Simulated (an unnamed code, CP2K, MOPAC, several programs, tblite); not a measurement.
Energy against volume for BaS2 (started from an entry of an open crystallographic database), at fixed shape and fractional coordinates, computed by several methods (PBE and r2SCAN, where shown, with plane waves in the unnamed code); the cell shown is that of r2SCAN. With free coordinates or axes held, a curve is too stiff, and on another method's shape its minimum isn't the method's own volume. The symmetry is C2/c (No. 15, monoclinic); conventional cell a = 9.354 Å, b = 4.786 Å, c = 9.071 Å, β = 118.3°, 29.81 Å³ an atom. Ba is surrounded by 8 S at 3.17–3.26 Å; S is surrounded by 1 S at 2.11 Å and 4 Ba at 3.17–3.26 Å. (Simulation; spin polarisation is off.) Energies count from each curve's lowest point; fits are third-order Birch-Murnaghan.

Space group C2/c (No. 15). a = 9.354 Å, b = 4.786 Å, c = 9.071 Å, α = 90.00°, β = 118.28°, γ = 90.00°
```
atom  site  symmetry       x       y       z
  Ba    4e         2  0.0000  0.1432  0.7500
   S    8f         1  0.6614  0.8531  0.5211
```

GFN2-xTB (tblite), on the shape of the cell shown, as a cluster of 24 atoms at the zone centre:
```tsv
V (Å³/atom)	E (meV/atom)
26.229	0.33
28.017	0.00
29.806	9.38
31.594	0.21
33.382	20.39
```
This method gives a far smaller gap than DFT in a full basis, or none.
The points scatter about a smooth fit, a numerical artefact, so no fit is quoted.

PBE/SZV (CP2K), on the shape of the cell shown:
```tsv
V (Å³/atom)	E (meV/atom)
26.229	355.96
28.017	192.32
29.806	88.82
31.594	28.73
33.382	0.00
```
The lowest point is an end point, so the minimum isn't bracketed.

PM7 (MOPAC), on the shape of the cell shown, as a cluster of 24 atoms at the zone centre:
```
V (Å³/atom)  E (meV/atom)
     26.229         58.16
     28.017          0.88
     29.806          0.00
     31.594         45.10
     33.382        116.48
```
The points scatter about a smooth fit, a numerical artefact, so no fit is quoted.

PBE, on the shape of its own relaxed cell:

| V (Å³/atom) | E (meV/atom) |
| --- | --- |
| 28.168 | 16.19 |
| 29.067 | 3.84 |
| 29.966 | 0.00 |
| 30.865 | 3.40 |
| 31.764 | 12.95 |

V₀ = 29.97 Å³ an atom and B₀ = 43 GPa.

Question: PBE/DZVP (CP2K), on the shape of the cell shown, gives
```tsv
V (Å³/atom)	E (meV/atom)
26.229	107.45
28.017	31.27
29.806	0.00
31.594	1.39
33.382	26.59
```
What equilibrium volume and bulk modulus follow?

Answer: V₀ = 30.59 Å³ an atom and B₀ = 43 GPa.

The runs are scalar-relativistic, without spin-orbit coupling.

Wall time of the runs, where recorded: PBE single point in the unnamed code (5 runs, 6 atoms), 5.9 to 6.8 s each on 2 threads. They ran on Arm Neoverse V1. The hosts were shared, so the times are rough. The unnamed code was a development build.
